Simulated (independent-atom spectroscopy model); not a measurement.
**Ion backscattering of LiAlCl₄**

Material: LiAlCl₄, density 1.993 g/cm³ (from a DFT-relaxed cell). Simulated ion backscattering from a thin film (Rutherford cross sections with L'Ecuyer screening, mean atomic weights, no energy loss or resonances); ideal resolution, and atoms about as light as the ion give no peak.

Input settings:

```yaml
task: "rbs"
elements: ["Li", "Al", "Cl"]
counts: [1, 1, 4]
density: 1.993   # g/cm^3
ion: "H"
ion_energy: 0.2   # MeV
scattering_angle: 165   # deg
```

Conditions: 0.2 MeV ¹H ions, scattering angle 165°.

```csv
energy (keV),assignment,relative intensity,kinematic factor,cross section (b/sr)
112.6,Li,0.76,0.5628,0.289
172.7,Al,14.7,0.8634,5.61
178.9,Cl,100.0,0.8943,9.57
```

**Question.** How do the shares of the listed intensity compare with the atomic fractions?

**Answer.** Cl: 86.7 % of the intensity, 66.7 % of the atoms; Al: 12.7 % of the intensity, 16.7 % of the atoms; Li: 0.7 % of the intensity, 16.7 % of the atoms. The Rutherford cross section grows roughly as Z².
